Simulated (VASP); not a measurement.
# CeH3: single point with PBE

Crystal: CeH3.

```
CELL_PARAMETERS angstrom
0.00000 2.72309 2.72309
2.72309 0.00000 2.72309
2.72309 2.72309 0.00000
ATOMIC_POSITIONS crystal
Ce 0.00000 0.00000 0.00000
H 0.25000 0.25000 0.25000
H 0.75000 0.75000 0.75000
H 0.50000 0.50000 0.50000
```

The cell is a database's computed one.

```
Program             : VASP 6.6.1
Task                : single point
Functional          : PBE
Potentials or basis : VASP PAW PBE potentials, release 64 (Ce, H)
Cutoff              : 520 eV
k mesh              : 8 × 8 × 8
Occupations         : gaussian, width 0.02 eV
Spin                : collinear spin, ferromagnetic start
Starting moments    : [1.0, 0.0, 0.0, 0.0] μB
```

```yaml
Pressure: -0.6 GPa
Band_gap_on_the_k_mesh: none (metal or under the smearing width)
Net_moment: 1.00 μB per cell
Site_moments: Ce +0.94; H -0.01 μB
Valence_electrons_inside_the_program's_atomic_spheres: Ce 9.61; H 0.56, 0.49
```

Levels at points of the mesh, in eV from the Fermi level:
Spin up:
```
           k point  band 4  band 5  band 6  band 7  band 8  band 9  band 10  band 11  band 12  band 13
(0.00, 0.00, 0.00)  -17.44   -8.28   -3.02    0.21    0.21    0.21     0.35     0.35     0.35     0.39
(0.50, 0.00, 0.00)  -17.56   -6.14   -4.10   -2.23    0.00    0.00     0.25     0.25     0.37     0.54
(0.50, 0.50, 0.00)  -17.79   -5.67   -5.53   -3.12    0.01    0.01     0.04     0.50     0.50     0.62
```
Spin down:
```tsv
k point	band 4	band 5	band 6	band 7	band 8	band 9	band 10	band 11
(0.00, 0.00, 0.00)	-17.07	-8.20	-2.99	0.59	0.59	0.59	0.64	0.64
(0.50, 0.00, 0.00)	-17.20	-6.06	-4.04	-2.17	0.45	0.45	0.81	0.81
(0.50, 0.50, 0.00)	-17.43	-5.60	-5.48	-3.04	0.85	0.85	0.92	0.94
```

It took 61 s on 1 thread of Intel(R) Xeon(R) 6975P-C (Granite Rapids), on a shared host, peak memory 0.22 GiB.

Caveat: the magnetic or orbital state may not be the lowest; spin-orbit coupling is left out, which moves the levels of the heavy elements; without U or exact exchange the f levels are misplaced, which can close gaps and shift moments and volumes. The state reached can hang on the start; a lower one may exist.
